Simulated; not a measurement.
Crystal: CrB2.

```
Cr B
1.0
     2.97000    0.00000    0.00000
    -1.48500    2.57210    0.00000
     0.00000    0.00000    3.07000
Cr B
1 2
Direct
  0.00000 0.00000 0.00000
  0.66667 0.33333 0.50000
  0.33333 0.66667 0.50000
```

Base run:

* Program: an electronic-structure code
* Functional: PBEsol
* Potentials or basis: built-in PAW
* Cutoff: 420 eV (not typed: the program's choice for these potentials)
* k mesh: 10 × 10 × 9
* Occupations: fermi-dirac, width 0.05 eV
* Spin: collinear spin, ferromagnetic start
* Starting moments: [3.0, 0.0, 0.0] μB
* Hubbard terms: Cr d U = 4 eV

Its results: band gap on the k mesh none (metal or under the smearing width); pressure 11.6 GPa; net moment 2.56 μB per cell; site moments Cr +2.57; B -0.09 μB.

Task: The run is repeated on the same cell with these changes: hubbard terms from Cr d U = 4 eV to Cr d U = 8 eV. What comes out?

Result: Band gap on the k mesh none (metal or under the smearing width); pressure 36.2 GPa; net moment 3.25 μB per cell; site moments Cr +3.24; B -0.13 μB.

Caveats: the magnetic or orbital state may not be the lowest; a cell with one magnetic atom can't hold antiferromagnetic order, which such compounds often take; the PAW data sets come from PBE, with cores solved anew for the run's functional, which leaves a small shift of forces and pressure; the U is typed as a test and isn't derived for this compound; the pressure on the cell as given is tens of GPa (some runs).

Cost: of two timed runs behind this (inputs of 3 atoms), the shorter needed 7.4 s of wall time and the longer 70 s, on 2 threads of Arm Neoverse V2. Launch command: `dft run input.yaml --threads 2 --pin off --max-ram 5632MiB --backend cpu --events-out ev --progress --plain --runs-dir out`. The hosts were shared, and the program was a development build.
